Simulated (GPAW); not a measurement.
Runs of GPAW 26.7.0 on TiSe2. The structure is trigonal, space group P-3m1 (No. 164). Conventional cell: a = 3.536 Å, b = 3.536 Å, c = 6.004 Å, α = 90.00°, β = 90.00°, γ = 120.00°. Se (site symmetry 3m) is surrounded by 3 Ti at 2.55 Å. Ti (site symmetry -3m) is surrounded by 6 Se at 2.55 Å. 

| task | level | potentials or basis | spin | U | cell | k mesh | band path | band points | spin axis theta (degrees) | spin axis phi (degrees) | soc after scf | gap on the mesh (eV) | pressure (GPa) | relaxed volume (Å³/atom) | largest force (eV/Å) |
| --- | --- | --- | --- | --- | --- | --- | --- | --- | --- | --- | --- | --- | --- | --- | --- |
| band structure | RPBE | the program's PAW data sets (release 1.2.1) made for this functional, pw | SOC, no magnetisation | - | as given | 6 × 6 × 3 | GMKGALHA,LM,KH | 100 | 90 | 45 | second variation | - | 3.9 | - | 0.21 |
| single point | PBE | GPAW PAW data sets (gpaw-data 1.2.1), pw | off | - | as given | 9 × 9 × 5 | - | - | - | - | - | none | (a) | - | 0.10 |
| relaxation of cell and atoms | revPBE+D3 | the program's PAW data sets (release 1.2.1) made for this functional, pw | off | - | relaxed | 6 × 6 × 3 | - | - | - | - | - | none | 0.1 | 21.89 | 0.02 |
| band structure | r2SCAN+U | GPAW PAW data sets (gpaw-data 1.2.1), pw | off | Ti d U = 4 eV | as given | 6 × 6 × 3 | GMKGALHA,LM,KH | 80 | - | - | - | (c) | 4.0 | - | 0.05 |
| relaxation of cell and atoms | M06-L | GPAW PAW data sets (gpaw-data 1.2.1), pw | off | - | relaxed | 6 × 6 × 3 | - | - | - | - | - | none | 0.4 | 21.78 | 0.04 |
| band structure | PBE+U | GPAW PAW data sets (gpaw-data 1.2.1), pw | off | Ti d U = 4 eV | as given | 6 × 6 × 3 | GMKGALHA,LM,KH | 80 | - | - | - | - | (b) | - | 0.21 |

Alike in all rows: cutoff (eV) 600; smearing fermi-dirac 0.05 eV.

Question: Fill in the values left out.

Answer: (a) 1.4; (b) 4.4; (c) 0.24.

Caveats: this functional lacks dispersion, which binds the layers, so the pressure and a relaxed spacing across them are unreliable (some runs); the real-space grid changes only in steps as the cell moves (some runs); the PAW data sets were made with another functional, which shifts forces and pressure a little (some runs); spin-orbit coupling was added after a scalar SCF, so levels and gaps hold it while energy, forces, pressure and moments don't (some runs); this program's spin-orbit splittings come out too wide for heavy elements (some runs); U without spin polarisation on a metal has little footing (some runs).

A k mesh can miss the band edges, and rows without SOC leave out spin-orbit coupling on Se.

A gap of «none» marks a metal or a gap under the smearing width.

Wall times with 3 atoms in the input: PBE single point, 44 s; PBE+U band structure, 65 s; RPBE band structure, 76 s; revPBE+D3 cell relaxation, 1.7 min; r2SCAN+U band structure, 3 min; M06-L cell relaxation, 22 min. They ran on one thread of Arm Neoverse V1. The times give a sense of scale, and aren't a controlled comparison. The hosts were shared with other jobs.
